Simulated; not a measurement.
**InPd3 under changes of volume**

One of the cells (16.049 Å³/atom); the others are scaled copies at fixed shape and fractional positions:

```xyz
4
Lattice="-2.0662 2.0662 3.7595 2.0662 -2.0662 3.7595 2.0662 2.0662 -3.7595" Properties=species:S:1:pos:R:3 pbc="T T T"
In    0.0000    0.0000    0.0000
Pd    0.0000    0.0000    3.7595
Pd    2.0662    0.0000    1.8797
Pd    0.0000    2.0662    1.8797
```

The cell comes from a database or a generator and needn't be the stable form of this composition.

```yaml
Program: an electronic-structure code
Functional: PBE
Potentials_or_basis: built-in PAW
Cutoff: "420 eV (not typed: the program's choice for these potentials)"
k_mesh: 9 × 9 × 9
Occupations: fermi-dirac, width 0.05 eV
Spin: no spin polarisation
```

```csv
volume (Å³/atom),energy over the lowest point (meV/atom),pressure (GPa)
15.086,?,?
15.407,34.96,11.4
15.728,16.12,7.5
16.049,4.76,4.0
16.370,0.00,0.9
16.691,1.07,-1.9
17.012,7.29,-4.3
```

Problem. What does the run at 15.086 Å³/atom give?

Solution. Energy over the lowest point 62.25 meV/atom; pressure 15.9 GPa.

Worked out: A Birch-Murnaghan fit of order 3 (a polynomial in V^(-2/3)) to the other rows has its minimum at 16.47 Å³/atom with B0 = V·E''(V) = 144 GPa and B' = 5.4 at fixed shape and positions, which overstates the stiffness. It gives 62.27 meV/atom at 15.086 Å³/atom, against the run's 62.25, and -dE/dV = 15.9 GPa, against 15.9.

Energies are extrapolated to zero smearing.

Time and hardware: 7 timed runs behind this (PBE single point; inputs of 4 atoms) needed 3.4 to 6 s of wall time each (median 3.8 s), on 2 threads of Arm Neoverse V2. Launch command: `dft run input.yaml --threads 2 --pin off --max-ram 5120MiB --backend cpu --events-out ev --progress --plain --runs-dir out`. The hosts were shared, so the times are rough. The program was a development build.
